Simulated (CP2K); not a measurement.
The system is GaAs.

```xyz
4
Lattice="3.9936 0.0000 0.0000 -1.9968 3.4586 0.0000 0.0000 0.0000 6.5861" Properties=species:S:1:pos:R:3 pbc="T T T"
As    1.9968    1.1529    5.7564
As    0.0000    2.3057    2.4633
Ga    1.9968    1.1529    3.2929
Ga    0.0000    2.3057    6.5860
```

Measurements of this composition are mostly on another form, of space group No. 216.

Base run:

* Program: CP2K 2026.2
* Functional: PBE
* Potentials or basis: POTENTIAL_UZH As GTH-PBE-q5, Ga GTH-PBE-q13; TZVP-MOLOPT-PBE-GTH basis
* Density cutoff: 9184 eV
* k mesh: 8 × 8 × 4
* Occupations: fermi-dirac, width 0.05 eV
* Spin: no spin polarisation

Its results: band gap on the k mesh 0.42 eV, direct; pressure 3.4 GPa; largest force 0.019 eV/Å.

Problem. After a change of settings the same cell gave: band gap on the k mesh 0.58 eV, direct; pressure 0.2 GPa; largest force 0.012 eV/Å. Which change was it?
A. functional from PBE to PBEsol
B. functional from PBE to r2SCAN
C. functional from PBE to LDA
D. functional from PBE to AM05

Solution. B.

r2SCAN gives the wider gap, since meta-GGAs in the generalised Kohn-Sham scheme recover part of the derivative discontinuity.

Caveats: the basis of atomic orbitals isn't converged, which shifts pressures, moduli and gaps; the potentials were made for another functional, which shifts forces and pressure (some runs).

Time and hardware: 7 timed runs behind this (inputs of 4 atoms) needed 46 s to 2.2 min of wall time each (median 56 s), on one thread of Arm Neoverse V2. For example: LDA single point, 46 s; PBEsol single point, 47 s; AM05 single point, 52 s; PBE single point, 56 s; r2SCAN single point, 2.2 min. The times give a sense of scale, and aren't a controlled comparison. The hosts were shared with other jobs.
